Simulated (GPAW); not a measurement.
A run of GPAW 26.7.0:

run.py

```python
from ase import Atoms
from ase.filters import FrechetCellFilter
from ase.io import write
from ase.optimize import BFGS
from gpaw import GPAW, PW, setup_paths

setup_paths.insert(0, '.')

atoms = Atoms(['W', 'Mo'],
              cell=[[1.5792827, -2.23429939, 0.0],
                    [1.5792827, 2.23429939, 0.0],
                    [0.0, 0.0, 4.48659404]],
              scaled_positions=[[0.5, 0.5, 0.5],
                                [0.0, 0.0, 0.0]],
              pbc=True)

calc = GPAW(mode=PW(600),
            xc='PBEsol',
            kpts={'size': (8, 8, 5), 'gamma': True},
            occupations={'name': 'fermi-dirac', 'width': 0.05},
            nbands=27,
            convergence={'density': 1e-05, 'forces': 0.0001},
            maxiter=150,
            txt='gpaw.txt')
atoms.calc = calc
opt = BFGS(FrechetCellFilter(atoms), trajectory='relax.traj', logfile='-')
done = opt.run(fmax=0.02, steps=60)
calc.write('gs.gpw')
write('result.traj', atoms)
print('Converged:', done)
print('Cell:', atoms.cell.cellpar().round(4))
print('Volume:', round(atoms.get_volume(), 4))
print(atoms.get_scaled_positions().round(5))
```

Potentials or basis: PAW data sets generated in the run's folder for this functional, pw.

The run is started by

```bash
$ gpaw-setup -f PBEsol Mo W
$ OMP_NUM_THREADS=1 python run.py
```

Hardware: 1 thread of AMD EPYC 9R45 96-Core Processor (Zen 5), on a shared host.

Problem. Estimate the wall time of this run.

Solution. Run time: 59 s on 1 thread of AMD EPYC 9R45 96-Core Processor (Zen 5), with other jobs on the host, peak memory 0.26 GiB. Counts: scf iterations 47, plane waves 1074, bands 27, k points 63, ion steps 5.
